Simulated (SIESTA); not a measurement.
Crystal: InGaN2.

```xyz
4
Lattice="3.3993 0.0000 0.0000 -1.6996 2.9439 0.0000 0.0000 0.0000 5.5516" Properties=species:S:1:pos:R:3 pbc="T T T"
In    0.0000    0.0000    5.5427
Ga    1.6996    0.9813    2.7500
N     0.0000    0.0000    3.3433
N     1.6996    0.9813    0.8084
```

The cell comes from a database or a generator and needn't be the stable form of this composition.

- Program: SIESTA 5.4.2
- Task: single point
- Functional: PBEsol
- Potentials or basis: PseudoDojo 0.4 standard (PBEsol files)
- Basis: DZP (energy shift 0.003 Ry; two zetas on semicore shells)
- Grid cutoff: 800 Ry
- Energy shift: 0.003 Ry
- k mesh: 9 × 9 × 5
- Occupations: fermi-dirac, width 0.05 eV
- Spin: no spin polarisation

On this cell: pressure -2.8 GPa; largest force 0.117 eV/Å; band gap on the k mesh 0.24 eV, direct.

The same run follows on a disturbed copy (atoms moved at random, drawn with an rms of 0.05 Å):

```xyz
4
Lattice="3.3993 0.0000 0.0000 -1.6996 2.9439 0.0000 0.0000 0.0000 5.5516" Properties=species:S:1:pos:R:3 pbc="T T T"
In   -0.0235   -0.0089    5.5268
Ga    1.7277    0.9295    2.7270
N     0.0278    0.0329    3.3286
N     1.7031    1.0008    0.8106
```

Question: What does the disturbed cell give?

Answer: The energy moves by +10.5 meV/atom; pressure -2.6 GPa; largest force 0.700 eV/Å; band gap on the k mesh 0.22 eV, direct.

Forces in eV/Å, atoms in the order of the input:
```
In   0.308  0.303 -0.055
Ga  -0.040  0.592  0.372
N   -0.042 -0.551  0.103
N   -0.226 -0.344 -0.420
```

Stress tensor (GPa, compression positive):
```
-3.46 -0.72 -0.63
-0.72 -2.81 -1.14
-0.63 -1.14 -1.39
```

Caveats: spin-orbit coupling is left out, which moves the levels of the heavy elements; the basis of atomic orbitals isn't converged, which shifts pressures, moduli and gaps.

Of two timed runs behind this (PBEsol single point; inputs of 4 atoms), the shorter needed 3.4 min of wall time and the longer 3.5 min, on one thread of Intel Xeon Platinum 8559C (Emerald Rapids). Launch command: `siesta InGaN2.fdf > InGaN2.out 2>&1`. The hosts were shared, so the times are rough.
